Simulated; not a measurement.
## Density of states of CaAlSiH

```xyz
4
Lattice="4.1433 0.0000 0.0000 -2.0716 3.5882 0.0000 0.0000 0.0000 4.6982" Properties=species:S:1:pos:R:3 pbc="T T T"
Ca    0.0000    0.0000    4.6979
Al    2.0716    1.1961    2.1476
Si    0.0000    2.3921    2.6587
H     2.0716    1.1961    0.3936
```

The cell is the one relaxed in the Materials Project (mp-568177), not relaxed further here; entries there can be hypothetical.

Level of theory: DFT, r2SCAN, all-electron LAPW, scalar-relativistic.

Numerical set-up: a Γ-centred 8×8×6 k mesh, Fermi–Dirac smearing of 0.02 eV, basis error target 1 meV/atom, no spin polarisation.

States per eV and cell, averaged over 0.4 eV, from -10.5 to 2.1 eV, with energies (bin centres) from the valence-band top; empty bins are left out. The partial columns, the largest 4 alone, are projections on Löwdin-orthogonalised atomic shells (those that the program's projection atoms carry: the occupied ones and, for some elements, an empty d or f shell; other empty shells have no column), summed over atoms of an element. Weights on diffuse s and p shells depend on that basis and aren't pure angular character.

```json
{"E (eV)": "-10.4", "total": "0.02", "Si 3p": "0.00", "Al 3p": "0.00", "H 1s": "0.00", "Si 3s": "0.01"}
{"E (eV)": "-10.0", "total": "0.35", "Si 3p": "0.01", "Al 3p": "0.02", "H 1s": "0.02", "Si 3s": "0.12"}
{"E (eV)": "-9.6", "total": "0.69", "Si 3p": "0.03", "Al 3p": "0.07", "H 1s": "0.03", "Si 3s": "0.26"}
{"E (eV)": "-9.2", "total": "0.77", "Si 3p": "0.05", "Al 3p": "0.12", "H 1s": "0.04", "Si 3s": "0.30"}
{"E (eV)": "-8.8", "total": "0.86", "Si 3p": "0.06", "Al 3p": "0.16", "H 1s": "0.05", "Si 3s": "0.35"}
{"E (eV)": "-8.4", "total": "1.23", "Si 3p": "0.08", "Al 3p": "0.28", "H 1s": "0.07", "Si 3s": "0.55"}
{"E (eV)": "-8.0", "total": "0.98", "Si 3p": "0.04", "Al 3p": "0.26", "H 1s": "0.04", "Si 3s": "0.49"}
{"E (eV)": "-7.6", "total": "0.10", "Si 3p": "0.00", "Al 3p": "0.03", "H 1s": "0.00", "Si 3s": "0.06"}
{"E (eV)": "-6.8", "total": "0.63", "Si 3p": "0.12", "Al 3p": "0.09", "H 1s": "0.17", "Si 3s": "0.07"}
{"E (eV)": "-6.4", "total": "1.68", "Si 3p": "0.26", "Al 3p": "0.33", "H 1s": "0.52", "Si 3s": "0.19"}
{"E (eV)": "-6.0", "total": "1.71", "Si 3p": "0.17", "Al 3p": "0.42", "H 1s": "0.64", "Si 3s": "0.22"}
{"E (eV)": "-5.6", "total": "0.59", "Si 3p": "0.05", "Al 3p": "0.14", "H 1s": "0.24", "Si 3s": "0.10"}
{"E (eV)": "-5.2", "total": "0.34", "Si 3p": "0.02", "Al 3p": "0.08", "H 1s": "0.16", "Si 3s": "0.06"}
{"E (eV)": "-4.8", "total": "0.27", "Si 3p": "0.08", "Al 3p": "0.08", "H 1s": "0.07", "Si 3s": "0.01"}
{"E (eV)": "-4.4", "total": "0.84", "Si 3p": "0.29", "Al 3p": "0.25", "H 1s": "0.16", "Si 3s": "0.01"}
{"E (eV)": "-4.0", "total": "1.07", "Si 3p": "0.43", "Al 3p": "0.33", "H 1s": "0.16", "Si 3s": "0.03"}
{"E (eV)": "-3.6", "total": "1.29", "Si 3p": "0.53", "Al 3p": "0.39", "H 1s": "0.21", "Si 3s": "0.04"}
{"E (eV)": "-3.2", "total": "1.11", "Si 3p": "0.50", "Al 3p": "0.35", "H 1s": "0.11", "Si 3s": "0.03"}
{"E (eV)": "-2.8", "total": "1.18", "Si 3p": "0.56", "Al 3p": "0.39", "H 1s": "0.09", "Si 3s": "0.03"}
{"E (eV)": "-2.4", "total": "1.42", "Si 3p": "0.74", "Al 3p": "0.50", "H 1s": "0.04", "Si 3s": "0.03"}
{"E (eV)": "-2.0", "total": "1.71", "Si 3p": "1.02", "Al 3p": "0.50", "H 1s": "0.03", "Si 3s": "0.03"}
{"E (eV)": "-1.6", "total": "2.01", "Si 3p": "1.35", "Al 3p": "0.32", "H 1s": "0.08", "Si 3s": "0.03"}
{"E (eV)": "-1.2", "total": "2.58", "Si 3p": "1.74", "Al 3p": "0.29", "H 1s": "0.21", "Si 3s": "0.03"}
{"E (eV)": "-0.8", "total": "1.40", "Si 3p": "0.94", "Al 3p": "0.14", "H 1s": "0.15", "Si 3s": "0.01"}
{"E (eV)": "-0.4", "total": "0.17", "Si 3p": "0.10", "Al 3p": "0.01", "H 1s": "0.04", "Si 3s": "0.00"}
{"E (eV)": "0.0", "total": "0.00", "Si 3p": "0.00", "Al 3p": "0.00", "H 1s": "0.00", "Si 3s": "0.00"}
{"E (eV)": "0.8", "total": "0.18", "Si 3p": "0.01", "Al 3p": "0.06", "H 1s": "0.00", "Si 3s": "0.02"}
{"E (eV)": "1.2", "total": "0.73", "Si 3p": "0.06", "Al 3p": "0.24", "H 1s": "0.02", "Si 3s": "0.07"}
{"E (eV)": "1.6", "total": "1.34", "Si 3p": "0.13", "Al 3p": "0.41", "H 1s": "0.05", "Si 3s": "0.11"}
{"E (eV)": "2.0", "total": "2.26", "Si 3p": "0.25", "Al 3p": "0.63", "H 1s": "0.06", "Si 3s": "0.14"}
```

Q: Which of the resolved shells contributes most in the top eV of the valence band?

A: Si 3p, with 66 % of all states there; H 1s follows with 12 %.

The run behind this (4 atoms in its input) took 45 s on one thread (processor not recorded). The program was a development build.
